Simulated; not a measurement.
ZnCl2 (R-3m)

The calculation used DFT PBE+D3(BJ), scalar-relativistic, plane waves, PAW.

Plane waves to 420 eV, a k mesh through Γ of 9×9×9 on the computed 3-atom cell and Gaussian smearing (0.02 eV); no spin polarisation.

The structure is relaxed at this level of theory with its symmetry kept. Whether it is the stable form of this composition wasn't checked.

```xyz
3
Lattice="1.7784 1.0268 5.8556 -1.7784 1.0268 5.8556 0.0000 -2.0536 5.8556" Properties=species:S:1:pos:R:3 pbc="T T T"
Zn    0.0000    0.0000    0.0000
Cl    0.0000    0.0000    4.4846
Cl    0.0000    0.0000   13.0822
```

(1) Kohn–Sham band gap?

(2) Löwdin character of the top 1 eV of the valence band?

(3) Löwdin character of the lowest 1 eV of the conduction band?

(4) Electron masses at the edge by Cartesian direction of the standard setting (m_e; degenerate bands sorted by energy; no spin-orbit coupling)?

(5) Hole masses at the edge by Cartesian direction of the standard setting (m_e; degenerate bands sorted by energy; no spin-orbit coupling)?

(6) Electronic dielectric constant xx, yy, zz of the standard setting (independent particles)?

(7) Bader charges (e)?

An odd mesh misses points on the zone edge, so a gap read on it can be too wide.

## Answers

(1) 4.21 eV, indirect from (0.323, 0.458, 0.458) to Γ.

(2) Cl 3p 92 %.

(3) Zn 4s 58 %, Cl 3p 27 %, unprojected 11 %.

(4) x: 0.35; y: 0.35; z: 0.42.

(5) x: 2.0; y: 0.81; z: 5.0.

(6) 4.1, 4.1, 3.9.

(7) Zn (1 in the cell) 1.14, Cl (2 in the cell) -0.57.

Cost: 12 runs of about 6.4 core-minutes in all, on Arm Neoverse V1 (shared hosts).